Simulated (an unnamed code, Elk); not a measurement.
# Sb: Kohn–Sham core eigenvalues

```
Sb
1.0
     3.16000    0.00000    0.00000
     0.00000    3.16000    0.00000
     0.00000    0.00000    3.16000
Sb
1
Direct
  0.00000 0.00000 0.00000
```

The cell is COD entry 9013008, as deposited and not checked against the literature; nothing was relaxed.

All numbers below come from Elk 11.2.3 with local patches, DFT, PBE, all-electron APW+lo, Dirac cores, scalar-relativistic bands.

The runs use a Γ-centred 9×9×9 k mesh, Fermi–Dirac smearing of 0.0272 eV, R·Kmax = 8 on the mean sphere radius, lmax = 10, no spin polarisation; the unnamed code's LAPW agrees with Elk's plain run of this crystal in finding no gap (where the two part, Elk's levels and gaps are left out).

Levels are Kohn–Sham eigenvalues in eV below the Fermi level. Cores are solved by the Dirac equation on point nuclei, without Breit or QED terms; the bands are scalar-relativistic. These are initial-state values: measured binding energies are usually larger (except deep s levels of the heaviest atoms), while splittings and shifts carry over better.

Q: List the core levels of Sb.

A: 1s 30280.9, 2s 4602.8, 2p1/2 4305.6, 2p3/2 4053.8, 3s 898.90, 3p1/2 777.48, 3p3/2 731.02, 3d3/2 516.71, 3d5/2 507.06, 4s 144.31, 4p1/2 103.26, 4p3/2 94.67.

Q: What are the spin–orbit splittings of the core shells of Sb?

A: 2p 251.8 eV, 3p 46.5 eV, 3d 9.7 eV, 4p 8.6 eV.

Shifts from these values (positive: deeper below the Fermi level) under changes of the run:

| change | Sb 1s (eV) | Sb 4p3/2 (eV) |
| --- | --- | --- |
| volume scaled by 1.05 | -0.03 | -0.05 |
| functional PBEsol | ? | -0.21 |
| functional AM05 | ? | -0.24 |
| volume scaled by 0.95 | +0.07 | +0.09 |
| volume scaled by 0.96 | +0.05 | +0.07 |
| volume scaled by 0.99 | +0.01 | +0.01 |
| volume scaled by 1.02 | -0.02 | -0.02 |
| volume scaled by 1.06 | -0.04 | -0.06 |
| volume scaled by 0.94 | +0.09 | +0.11 |
| volume scaled by 0.98 | +0.02 | +0.03 |
| volume scaled by 1.01 | -0.01 | -0.01 |
| volume scaled by 1.04 | -0.03 | -0.04 |

Q: What belongs in the row "functional PBEsol", column "Sb 1s (eV)"?

A: -15.65.

Q: Fill in "Sb 1s (eV)" for the row "functional AM05".

A: -32.62.

Wall time of the runs: unnamed code, 5.5 s. They ran on one thread of Arm Neoverse N1 (where recorded). Each time covers all that its run computed. Some hosts were shared, and the unnamed code was a development build.
